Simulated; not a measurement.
# CdTe: stiffness from a series of strains

```xyz
4
Lattice="4.6333 0.0000 0.0000 -2.3166 4.0125 0.0000 0.0000 0.0000 7.6024" Properties=species:S:1:pos:R:3 pbc="T T T"
Cd    0.0000    2.6750    0.0028
Cd    2.3166    1.3375    3.8040
Te    0.0000    2.6750    2.8481
Te    2.3166    1.3375    6.6494
```

Atom numbers follow the list: Cd1, Cd2, Te3, Te4.

The cell is the one relaxed in the Materials Project (mp-12779), not relaxed further here; entries there can be hypothetical.

Spin–orbit coupling is left out, though it moves levels of the heavy atoms by tenths of an eV or more.

The calculation used DFT, PBEsol, all-electron LAPW, scalar-relativistic.

The runs use a Γ-centred 8×8×4 k mesh, Fermi–Dirac smearing of 0.01 eV, basis error target 0.5 meV/atom, no spin polarisation.

The strain is applied along the Cartesian axes of the cell as listed (the other components stay zero). Fractional coordinates are held (clamped ions).

σ is the change of stress from the unstrained cell, whose pressure is -1.26 GPa (positive in compression); in σ tension is positive, so slopes are stress–strain coefficients at that pressure.

Only quantities that a quadratic follows smoothly over the whole series are listed; rougher ones are left out.

| εxx = εyy | σzz (GPa) | σxx (GPa) |
| --- | --- | --- |
| -0.0300 | -0.92 | -3.36 |
| -0.0200 | -0.58 | -2.10 |
| -0.0100 | -0.27 | -0.98 |
| 0.0000 | 0.00 | 0.00 |
| 0.0100 | 0.24 | 0.86 |
| 0.0300 | 0.66 | 2.25 |

Question: Fit the series and read off the stiffness at zero strain.

Answer: Least-squares fits y = p0 + p1 x + p2 x² to the rows give σzz (GPa): p1 = 26.2, p2 = -140; σxx (GPa): p1 = 93.3, p2 = -620. So C13 + C23 = 26 GPa and C11 + C12 = 93 GPa, for these axes.

Question: One run, at εxx = εyy = 0.0200, is withheld. Predict its row.

Answer: The fits give 0.47, 1.62; the run gave 0.46, 1.60.

Time and hardware: 7 timed runs behind this (inputs of 4 atoms) needed 59 s to 4.2 min of wall time each (median 82 s), on one thread of various Arm Neoverse and Intel Xeon processors. Launch command: `dft run input.yaml --threads 1 --pin off --max-ram 6144MiB --backend cpu --events-out ev --progress --plain --runs-dir out`. The hosts were shared, and the program was a development build.
